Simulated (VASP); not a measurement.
The system is WCl6.

```
CELL_PARAMETERS angstrom
3.04400 1.75745 5.56000
-3.04400 1.75745 5.56000
0.00000 -3.51491 5.56000
ATOMIC_POSITIONS crystal
W 0.00000 0.00000 0.00000
Cl 0.37500 0.08000 0.78500
Cl 0.78500 0.37500 0.08000
Cl 0.08000 0.78500 0.37500
Cl 0.62500 0.92000 0.21500
Cl 0.21500 0.62500 0.92000
Cl 0.92000 0.21500 0.62500
```

```yaml
Program: VASP 6.6.1
Task: relaxation of cell and atoms
Functional: PBE
Dispersion: MBD
Potentials_or_basis: VASP PAW PBE potentials, release 64 (W_sv, Cl)
Cutoff: 600 eV
k_mesh: 5 × 5 × 5
Occupations: fermi-dirac, width 0.05 eV
Spin: no spin polarisation
```

At the start: pressure 6.3 GPa; volume 25.50 Å³/atom.

Task: How do energy, volume and symmetry change on relaxing?

Result: Over 33 steps the energy falls by 49.1 meV/atom and the volume is 27.10 Å³/atom (+6.3 %); space group R-3 (No. 148, to 0.05 Å).

The path:
```csv
step,energy change (eV),largest force (eV/Å),pressure (GPa),volume (Å³)
1,0.0000,1.5358,6.27,178.47
2,0.3576,1.7860,-6.90,205.49
3,-0.3128,0.2568,-0.40,188.51
4,-0.3133,0.2387,-0.15,188.05
5,-0.3131,0.2351,-0.04,187.85
6,-0.3328,0.1251,0.03,187.86
7,-0.3376,0.0236,0.10,187.85
8,-0.3378,0.0355,0.09,187.85
9,-0.3386,0.0450,-0.04,188.27
10,-0.3389,0.0535,-0.10,188.45
11,-0.3392,0.0744,-0.21,188.82
12,-0.3395,0.0702,-0.20,188.85
13,-0.3402,0.0584,-0.16,188.96
14,-0.3414,0.0351,-0.09,189.18
15,-0.3427,0.0208,0.06,189.61
16,-0.3428,0.0426,0.14,189.82
17,-0.3433,0.0139,0.01,190.36
18,-0.3433,0.0108,-0.01,190.43
19,-0.3434,0.0056,-0.04,190.57
20,-0.3433,0.0064,-0.04,190.53
21,-0.3433,0.0082,-0.02,190.48
22,-0.3433,0.0075,-0.02,190.50
23,-0.3433,0.0069,-0.03,190.52
24,-0.3434,0.0076,-0.02,190.48
25,-0.3434,0.0116,0.00,190.36
26,-0.3434,0.0141,0.01,190.30
27,-0.3435,0.0094,-0.01,190.29
28,-0.3435,0.0059,-0.04,190.26
29,-0.3436,0.0050,-0.04,190.18
30,-0.3437,0.0027,-0.02,189.94
31,-0.3437,0.0079,0.01,189.47
32,-0.3437,0.0054,0.00,189.65
33,-0.3437,0.0050,0.01,189.67
```

Final structure:
```yaml
crystal:
  lattice:
    - [3.10471, 1.79251, 5.68030]
    - [-3.10471, 1.79251, 5.68030]
    - [0.00000, -3.58501, 5.68030]
  atoms:
    - { symbol: W, position: [0.00000, 0.00000, 0.00000] }
    - { symbol: Cl, position: [0.37884, 0.08182, 0.77337] }
    - { symbol: Cl, position: [0.77337, 0.37884, 0.08182] }
    - { symbol: Cl, position: [0.08182, 0.77337, 0.37884] }
    - { symbol: Cl, position: [0.62116, 0.91818, 0.22663] }
    - { symbol: Cl, position: [0.22663, 0.62116, 0.91818] }
    - { symbol: Cl, position: [0.91818, 0.22663, 0.62116] }
```

The VASP run behind this (7 atoms in its input) needed 30 min (wall time) on one MPI rank of Intel Xeon 6975P-C (Granite Rapids). Launch command: `mpirun -np 1 vasp_std > vasp.out`. The host was shared, so the time is rough.
